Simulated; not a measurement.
Clean, relaxed (100) surface of InAs, space group F-43m (No. 216) (top face towards +c; atoms held fixed, by place in the list: 1, 2, 3):

```
CELL_PARAMETERS angstrom
4.30449 0.00000 0.00000
0.00000 4.30449 0.00000
0.00000 0.00000 24.60933
ATOMIC_POSITIONS crystal
As 0.00000 0.50000 0.34540
In 0.50000 0.50000 0.40724
As 0.50000 0.00000 0.46908
In 0.00000 0.00000 0.52921
As 0.00000 0.50000 0.59276
In 0.50000 0.50000 0.65685
```

Computed with an electronic-structure code, DFT PBEsol, scalar-relativistic, plane waves, PAW. Plane waves to 420 eV, a k mesh through Γ of 7×7×1 on the computed 6-atom cell and Gaussian smearing (0.10 eV); no spin polarisation. A dipole correction removes the field between periodic images along c.

Cl (atom) is put at the top (In) at (0.50, 0.50) site, one adsorbate per 18.5 Å², and relaxed. The adsorption energy is E(slab + adsorbate) − E(slab) − E(free adsorbate, spin-polarised where open-shell). Heights count from the highest slab atom after relaxation. Bonded neighbours lie within 1.25 times the sum of covalent radii (1.35 for H) and, on that scale, within 12 % of the closest. With the adsorbate the cell is lengthened along c to keep the vacuum.

Question: How strongly does it bind, and where does its anchoring atom end?

Answer: -3.70 eV; at (0.50, 0.50), 1 bonded neighbour (In).

Question: How high does its anchoring atom sit over the highest slab atom, and what is the shortest contact with the surface?

Answer: 2.31 Å; Cl–In 2.31 Å.

Question: The clean face has a work function of 4.34 eV. How does the adsorbate change it?

Answer: By +1.48 eV.

Each end is the local minimum or symmetric point that its start leads to. The slab is only 7.6 Å thick, so the energies aren't converged with thickness.

For at least one of the starts the bottom face's work function also shifts by over 0.1 eV: the slab is too thin to screen the adsorbate, so the work functions aren't converged with thickness.

Spin polarisation was left out, and a magnetic state may lie lower.

Wall-clock times, where recorded: PBEsol cell relaxation (2 atoms), 39 s on one thread; PBEsol relaxation (3 runs, 6 to 7 atoms), 82 s to 2.5 min each on 2 threads; PBEsol single point, 7.1 min on one thread. They ran on various Arm Neoverse and Intel Xeon processors (where recorded). The times give a sense of scale, and aren't a controlled comparison. Some hosts were shared with other jobs. The program was a development build.
